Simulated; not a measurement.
Structure from Materials Project entry mp-567525 (possibly hypothetical), not relaxed further.

An input for Te$_{2}$Au: DFT, LDA, all-electron PAW with datasets made for the crystal, scalar-relativistic.

```yaml
crystal:
  lattice:
    - [3.6220870548, -2.1045517773, 0.0]
    - [3.6220870548, 2.1045517773, 0.0]
    - [-0.0107678311, 0.0, 5.1944924407]
  atoms:
    - { symbol: Te, position: [0.3186659, 0.3186659, 0.28912114] }
    - { symbol: Te, position: [0.6813341, 0.6813341, 0.71087886] }
    - { symbol: Au, position: [0.0, 0.0, 0.0] }
kpoints:
  mp_grid: { grid: [10, 10, 7] }
  band_path:
    path:
      - [0.0, 0.0, 0.0]
      - [-0.3344001729, 0.3344001729, 0.0]
      - [-0.6655998271, -0.3344001729, 0.0]
      - [-0.5, -0.5, 0.0]
      - [0.0, 0.0, 0.0]
      - [-0.5, -0.5, 0.5]
      - [-0.6658438172, -0.3341561828, 0.5]
      - [-0.3341561828, 0.3341561828, 0.5]
      - [0.0, 0.0, 0.5]
    npoints: 8
scf:
  occupations: { method: fermi_dirac, width: 0.03 }
hamiltonian:
  xc: lda
  pseudopotentials: { kind: all_electron, datasets: crystal }
output:
  forces: true
  stress: true
  eigenvalues: true
  efg: { contact_densities: true }
```

Set-up and iterations as logged by the program (the results part is left out, to be predicted):

```
hamiltonian.pseudopotentials.datasets: crystal makes datasets for this crystal and solves the spheres of its atoms anew in each pass: cutoff 240.0 eV, the density's 960.0 eV; for an error of 0.50 meV an atom under PBE, 1.5 meV for the cell; an energy difference from a run of another recipe may be off by several times the error for the cell, under r2SCAN by more, where some 0.1 meV an atom stays at smaller errors; Te in spheres of 1.371 Å, 6 of its electrons in bands, 10 on its site; Au in spheres of 1.376 Å, 11 of its electrons in bands, 8 on its site; only band paths and densities of states list, in semicore columns, the levels of the semicore shells that are solved separately: 4d of Te, 5s of Au, 5p of Au
Engine: dft
Pseudopotentials: kind: all_electron
Pseudopotential: Te, paw, valence charge 16, recommended cutoff 240 eV (normal), Koelling and Harmon's equation, gaussian nucleus
Pseudopotential: Au, paw, valence charge 19, recommended cutoff 240 eV (normal), Koelling and Harmon's equation, gaussian nucleus
Functional definition: SPW92
  exchange = slater_x
  correlation = pw_c
Crystal: 3 atoms, lattice volume = 79.194 Å³
Basis set: ecut = 240 eV, 693 PW (Γ)
Bands: 16, of which v1, the nominal top of the filled ones, is band 12 counted from 1 (11 counted from 0)
Symmetry: 4 space group operations
Space group: C2/m (ITA 12), of the structure as read, at distance tolerance 4.3e-5 Å
k-points: 196 of 700
Non-local potential: Te, projectors of the file, l = 0: 1, l = 1: 1
Non-local potential: Au, projectors of the file, l = 0: 1, l = 1: 1, l = 2: 2
PAW form: soft (Blöchl's): semilocal exchange-correlation on the pseudo side does not see the compensation charge
PAW one-centre angular grid: Te, 110 points (default); XC on its mesh's 1855 points in the sphere
PAW one-centre angular grid: Au, 590 points (default); XC on its mesh's 1815 points in the sphere
Initial density: superposition of atomic densities (neutral atoms: chi_scale 0, normalization atom)
Initial wavefunctions: pseudopotential atomic-orbital guess
Functional: x = slater, c = lda
iter 1 solved again at ethr=2.21e-2 eV; its pass at ethr=1.00e-1 eV (dr2=5.08e0 eV) is discarded
SCF iter   1: F=—  HF=-886405.281973 eV  |F-HF|=—  |Δ(HF+E_count)|=         —  Δρ=6.65e-2  dr2=4.43e0  ethr=2.21e-2  ⟨swp⟩=3.1  Hψ=18720  notcnv=0
iter 2 solved again at ethr=1.62e-3 eV; its pass at ethr=1.92e-2 eV (dr2=3.74e-1 eV) is discarded
SCF iter   2: F=—  HF=-886404.656372 eV  |F-HF|=—  |Δ(HF+E_count)|=   6.26e-1  Δρ=2.07e-2  dr2=3.71e-1  ethr=1.62e-3  ⟨swp⟩=2.8  Hψ=12805  notcnv=1  defer=59
SCF iter   3: F=—  HF=-886404.484743 eV  |F-HF|=—  |Δ(HF+E_count)|=   1.72e-1  Δρ=3.84e-3  dr2=6.89e-3  ethr=1.61e-3  ⟨swp⟩=3.1  Hψ=6849  notcnv=0  defer=11
SCF iter   4: F=—  HF=-886404.505026 eV  |F-HF|=—  |Δ(HF+E_count)|=   2.03e-2  Δρ=3.87e-3  dr2=1.31e-2  ethr=2.99e-5  ⟨swp⟩=3.9  Hψ=10952  notcnv=0  defer=50
SCF iter   5: F=—  HF=-886404.505992 eV  |F-HF|=—  |Δ(HF+E_count)|=   9.66e-4  Δρ=4.81e-4  dr2=1.78e-4  ethr=2.99e-5  ⟨swp⟩=3.1  Hψ=7734  notcnv=0  defer=18
SCF iter   6: F=—  HF=-886404.508771 eV  |F-HF|=—  |Δ(HF+E_count)|=   2.78e-3  Δρ=1.82e-4  dr2=1.36e-5  ethr=7.76e-7  ⟨swp⟩=3.1  Hψ=8136  notcnv=0  defer=10
SCF iter   7: F=—  HF=-886404.508777 eV  |F-HF|=—  |Δ(HF+E_count)|=   6.10e-6  Δρ=5.16e-5  dr2=1.88e-6  ethr=5.93e-8  ⟨swp⟩=2.9  Hψ=5667  notcnv=0  defer=9
SCF iter   8: F=—  HF=-886404.508777 eV  |F-HF|=—  |Δ(HF+E_count)|=   1.18e-7  Δρ=1.68e-5  dr2=2.37e-7  ethr=8.16e-9  ⟨swp⟩=2.7  Hψ=5662  notcnv=0  defer=6
SCF iter   9: F=-886404.508777 eV  HF=-886404.508777 eV  |F-HF|=5.01e-9  |Δ(HF+E_count)|=   1.13e-7  Δρ=4.37e-6  dr2=2.36e-8  ethr=1.03e-9  ⟨swp⟩=3.0  Hψ=5999  notcnv=0  defer=6
```

Q: What pressure will this run report?

A: -4.22 GPa (positive in compression).

Q: How large will the largest force be?

A: 0.165 eV/Å.

Q: Is there a band gap?

A: none: with an odd electron count and no spin polarisation the bands can't all be full, a metal in this set-up (spin order or a larger cell could open a gap).

Time and hardware: the run behind this (3 atoms in its input) took 31 s (wall time) on one thread (processor not recorded). The program was a development build.
